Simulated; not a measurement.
GaAs, space group P6_3mc, a relaxation driven by ASE

Computed with an electronic-structure code, Python API.

`run_ase_relax.py`:
```python
import logging
import sys
import warnings

import dft
from ase import Atoms
from ase.calculators.calculator import Calculator, all_changes
from ase.filters import FrechetCellFilter
from ase.optimize import BFGSLineSearch
from ase.units import GPa
import numpy as np

logging.basicConfig(stream=sys.stdout, format='%(levelname)s:%(name)s:%(message)s')
logger = logging.getLogger('calc')
logger.setLevel(logging.INFO)


class DftEngine(Calculator):
    implemented_properties = ['energy', 'free_energy', 'forces', 'stress']

    def calculate(self, atoms=None, properties=('energy',), system_changes=all_changes):
        super().calculate(atoms, properties, system_changes)
        bare = self.atoms.copy()
        bare.set_constraint()
        bare.set_momenta(None)
        job = (
            dft.Crystal.from_ase(bare).calculation()
            .functional('r2SCAN')
            .pseudopotentials('paw')
            .kpoints(6, 6, 2)
            .occupations('Fermi-Dirac')
            .forces()
            .stress()
        )
        report = job.run(threads=1, backend='cpu').report
        self.results['free_energy'] = report['lagrangian_ev']
        self.results['energy'] = report.get('lagrangian_sigma0_ev', report['lagrangian_ev'])
        self.results['forces'] = np.array(report['forces_ev_ang'])
        s = -np.array(report['stress_gpa']) * GPa  # ASE counts tension as positive
        self.results['stress'] = s[[0, 1, 2, 1, 0, 0], [0, 1, 2, 2, 2, 1]]

warnings.simplefilter('ignore')
atoms = Atoms(
    ['Ga', 'Ga', 'As', 'As'],
    cell=[(3.99359, 0.0, 0.0), (-1.996795, 3.458551, 0.0), (0.0, 0.0, 6.586109)],
    scaled_positions=[
        (1 / 3, 2 / 3, 0.999984),
        (2 / 3, 1 / 3, 0.499984),
        (1 / 3, 2 / 3, 0.374016),
        (2 / 3, 1 / 3, 0.874016),
    ],
    pbc=True,
)
atoms.calc = DftEngine()
before = atoms.get_potential_energy(), atoms.get_volume()
target = FrechetCellFilter(atoms)
optimiser = BFGSLineSearch(target, logfile=None)


def tell():
    fmax = np.linalg.norm(target.get_forces(), axis=1).max()
    logger.info(f'step {optimiser.nsteps:2d}  E = {atoms.get_potential_energy():.5f} eV  fmax = {fmax:.4f}  V = {atoms.get_volume():.3f} A^3')


optimiser.attach(tell)
met = optimiser.run(fmax=0.02, steps=20)
print('threshold met:', bool(met), ' energy gained:', round(before[0] - atoms.get_potential_energy(), 5), 'eV')
print('cell lengths and angles:', np.round(atoms.cell.cellpar(), 3))
print(np.round(atoms.get_scaled_positions(), 4))
```

```console
$ python run_ase_relax.py
INFO:calc:step  0  E = -17311.46213 eV  fmax = 0.0389  V = 90.968 A^3
INFO:calc:step  1  E = -17311.46222 eV  fmax = 0.0145  V = 90.946 A^3
threshold met: True  energy gained: 8e-05 eV
cell lengths and angles: [  3.994   3.994   6.582  90.     90.    120.   ]
[[3.333e-01 6.667e-01 1.000e-04]
 [6.667e-01 3.333e-01 5.001e-01]
 [3.333e-01 6.667e-01 3.739e-01]
 [6.667e-01 3.333e-01 8.739e-01]]
```

Reading the output:
- Absolute energies stand on the zero of these potentials, so only differences at equal settings mean something. A total without «per atom» is that of the whole cell that was run.
- This cell is a computed structure, which may not be the phase found in nature.
- Hardware and time: 29 s on 1 thread of Arm Neoverse V2 (shared host), peak memory 0.63 GiB.
